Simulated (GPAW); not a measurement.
Crystal: SnO.

```
Sn O
1.0
     3.81370    0.00000    0.00000
     0.00000    3.81370    0.00000
     0.00000    0.00000    4.88691
Sn O
2 2
Direct
  0.50000 0.00000 0.76463
  0.00000 0.50000 0.23537
  0.00000 0.00000 0.00000
  0.50000 0.50000 0.00000
```

The cell is a database's computed one.

| Property | Result |
| --- | --- |
| Program | GPAW 26.7.0 |
| Task | relaxation of cell and atoms |
| Functional | PBEsol |
| Potentials or basis | PAW data sets generated in the run's folder for this functional |
| Cutoff | 800 eV |
| Basis | pw |
| k mesh | 5 × 5 × 4 |
| Occupations | fermi-dirac, width 0.05 eV |
| Spin | no spin polarisation |

At the start: pressure -1.2 GPa; volume 17.77 Å³/atom.

Problem. Where does the relaxation end?

Solution. Over 11 steps the energy falls by 2.2 meV/atom and the volume is 17.07 Å³/atom (-3.9 %); space group P4/nmm (No. 129, to 0.05 Å).

Step by step:
```
step  energy change (eV)  largest force (eV/Å)  pressure (GPa)  volume (Å³)
   1              0.0000                0.0158           -1.19        71.08
   2             -0.0007                0.0303           -1.08        70.98
   3             -0.0043                0.1480            0.12        69.86
   4             -0.0048                0.1269            0.16        69.70
   5             -0.0057                0.0060            0.04        69.29
   6             -0.0059                0.0130           -0.03        69.28
   7             -0.0064                0.0659           -0.26        69.21
   8             -0.0071                0.1029           -0.42        69.03
   9             -0.0081                0.1098           -0.45        68.65
  10             -0.0086                0.0639           -0.26        68.35
  11             -0.0088                0.0129           -0.06        68.28
```

Final structure:
```
Sn O
1.0
     3.79488    0.00000    0.00000
     0.00000    3.79488    0.00000
     0.00000    0.00000    4.74099
Sn O
2 2
Direct
  0.50000 0.00000 0.75698
  0.00000 0.50000 0.24302
  0.00000 0.00000 0.00000
  0.50000 0.50000 0.00000
```

Caveat: the real-space grid changes only in steps as the cell moves.

Time and hardware: the PBEsol cell relaxation behind this (4 atoms in its input) took 5.4 min on one thread of Arm Neoverse V1. The host was shared with other jobs.
